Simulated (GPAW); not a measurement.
Runs of GPAW 26.7.0 on ZrPbO3. Symmetry: Pm-3m, No. 221, cubic system. The conventional cell has a = 4.209 Å, b = 4.209 Å, c = 4.209 Å, α = 90.00°, β = 90.00°, γ = 90.00°. Pb (site symmetry m-3m) is surrounded by 12 O at 2.98 Å. Zr (site symmetry m-3m) is surrounded by 6 O at 2.10 Å. O (site symmetry 4/mmm) has 2 Zr at 2.10 Å as nearest neighbours. The cell is a database's computed one.

| task | level | potentials or basis | U | cell | smearing | optimizer | fmax | max steps | convergence | gap on the mesh (eV) | pressure (GPa) |
| --- | --- | --- | --- | --- | --- | --- | --- | --- | --- | --- | --- |
| single point | PBEsol | PAW data sets generated in the run's folder for this functional, pw | - | as given | gaussian 0.05 eV | - | - | - | - | 2.18 | -8.3 |
| single point | RPBE+D4 | the program's PAW data sets (release 1.2.1) made for this functional, pw | - | as given | fermi-dirac 0.1 eV | - | - | - | - | 2.35 | -0.5 |
| single point | RPBE | the program's PAW data sets (release 1.2.1) made for this functional, pw | - | as given | gaussian 0.05 eV | - | - | - | - | 2.35 | (b) |
| relaxation of cell and atoms | LDA+U | the program's PAW data sets (release 1.2.1) made for this functional, pw | Zr d U = 3 eV | relaxed | gaussian 0.05 eV | LBFGS | 0.05 eV/Å | 40 | density=1e-05 forces=0.0001 | (a) | -0.1 |

Alike in all rows: no spin polarisation; k mesh 6 × 6 × 6; cutoff (eV) 800.

Task: Estimate the missing entries.

Result: (a) 2.30; (b) 0.3.

Caveats: spin-orbit coupling is left out, which as a rule narrows the gap of such compounds by several tenths of an eV; the real-space grid changes only in steps as the cell moves (some runs).

A k mesh can miss the band edges, and the runs leave out spin-orbit coupling on Pb, Zr.

Wall time of the runs with 5 atoms in the input: RPBE single point, 46 s; RPBE+D4 single point, 47 s; PBEsol single point, 50 s; LDA+U cell relaxation, 2.6 min. They ran on one thread of Arm Neoverse V2. This isn't a like-for-like benchmark. The hosts were shared with other jobs, which can slow a run.
